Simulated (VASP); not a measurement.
Sb2Ru, 6 atoms in the cell. Symmetry: Pnnm, No. 58, orthorhombic system. The conventional cell has a = 5.956 Å, b = 6.661 Å, c = 3.176 Å, α = 90.00°, β = 90.00°, γ = 90.00°. Sb (site symmetry m) is surrounded by 3 Ru at 2.61 to 2.65 Å and 1 Sb at 2.89 Å. Ru (site symmetry 2/m) is surrounded by 6 Sb at 2.61 to 2.65 Å. 

* Program: VASP 6.6.1
* Task: density of states
* Functional: PBEsol
* Potentials or basis: VASP PAW PBE potentials, release 64 (Sb, Ru_pv)
* Cutoff: 520 eV
* k mesh: 6 × 6 × 12
* Occupations: methfessel-paxton, width 0.1 eV
* Spin: no spin polarisation
* k mesh for the DOS: 9 × 9 × 18
* Occupations for the DOS: tetrahedron
* Further INCAR settings: ALGO = Normal; EDIFF = 1e-07

Potentials or basis: VASP PAW PBE potentials, release 64 (Sb, Ru_pv).

Run with:

```bash
$ cat potpaw_PBE.64/Sb/POTCAR potpaw_PBE.64/Ru_pv/POTCAR > POTCAR
$ cp INCAR.step1 INCAR
$ cp KPOINTS.step1 KPOINTS
$ mpirun -np 4 vasp_std > vasp.out
$ cp INCAR.step2 INCAR
$ cp KPOINTS.step2 KPOINTS
$ mpirun -np 4 vasp_std > vasp.out
```

Hardware: 4 MPI ranks on Intel(R) Xeon(R) 6975P-C (Granite Rapids), with other jobs on the host.

Task: How long does it take, and how much memory?

Result: Wall time 87 s on 4 MPI ranks on Intel(R) Xeon(R) 6975P-C (Granite Rapids), with other jobs on the host, peak memory 0.77 GiB a rank. Counts: scf iterations 9, k points 250.
